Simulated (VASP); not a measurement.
Crystal: TcB2.

```xyz
6
Lattice="2.8907 0.0000 0.0000 -1.4454 2.5034 0.0000 0.0000 0.0000 7.4353" Properties=species:S:1:pos:R:3 pbc="T T T"
Tc    1.4454    0.8345    5.5765
Tc    0.0000    1.6690    1.8588
B     0.0000    1.6690    4.0742
B     1.4454    0.8345    0.3566
B     1.4454    0.8345    3.3611
B     0.0000    1.6690    7.0788
```

The cell comes from a database or a generator and needn't be the stable form of this composition.

| Quantity | Value |
| --- | --- |
| Program | VASP 6.6.1 |
| Task | relaxation of cell and atoms |
| Functional | RPBE |
| Dispersion | D3(BJ) |
| Potentials or basis | VASP PAW PBE potentials, release 64 (Tc_pv, B) |
| Cutoff | 600 eV |
| k mesh | 11 × 11 × 4 |
| Occupations | fermi-dirac, width 0.1 eV |
| Spin | no spin polarisation |
| Hubbard terms | Tc d U = 3 eV |

At the start: pressure -26.5 GPa; volume 8.97 Å³/atom.

Where does the relaxation end?

Over 9 steps the energy falls by 70.2 meV/atom and the volume is 8.21 Å³/atom (-8.5 %); space group P6_3/mmc (No. 194, to 0.05 Å).

Step by step:
```tsv
step	energy change (eV)	largest force (eV/Å)	pressure (GPa)	volume (Å³)
1	0.0000	0.1186	-26.49	53.81
2	0.6945	0.0052	64.54	43.06
3	-0.4086	0.1162	-0.62	49.43
4	-0.4092	0.1150	0.37	49.30
5	-0.4092	0.1143	1.02	49.21
6	-0.4082	0.1041	0.36	49.11
7	-0.4210	0.0011	0.61	49.16
8	-0.4209	0.0012	-0.69	49.34
9	-0.4211	0.0013	0.02	49.24
```

Final structure:
```cif
data_structure
_symmetry_space_group_name_H-M 'P 1'
_symmetry_Int_Tables_number 1
_cell_length_a 2.7899
_cell_length_b 2.7899
_cell_length_c 7.3050
_cell_angle_alpha 90.000
_cell_angle_beta 90.000
_cell_angle_gamma 120.000
_cell_volume 49.24
loop_
_atom_site_label
_atom_site_type_symbol
_atom_site_fract_x
_atom_site_fract_y
_atom_site_fract_z
_atom_site_occupancy
Tc1 Tc 0.66667 0.33333 0.75000 1
Tc2 Tc 0.33333 0.66667 0.25000 1
B1 B 0.33333 0.66667 0.54858 1
B2 B 0.66667 0.33333 0.04858 1
B3 B 0.66667 0.33333 0.45142 1
B4 B 0.33333 0.66667 0.95142 1
```

Caveat: the PAW data sets were made with another functional, which shifts forces and pressure a little; U without spin polarisation on a metal has little footing; pairwise dispersion overbinds metals, which lowers pressure and volume; the U is typed as a test and isn't derived for this compound.

Run time: the RPBE+D3(BJ)+U cell relaxation behind this (6 atoms in its input) took 2.3 min on one MPI rank of Intel Xeon 6975P-C (Granite Rapids). The host was shared with other jobs, which can slow a run.
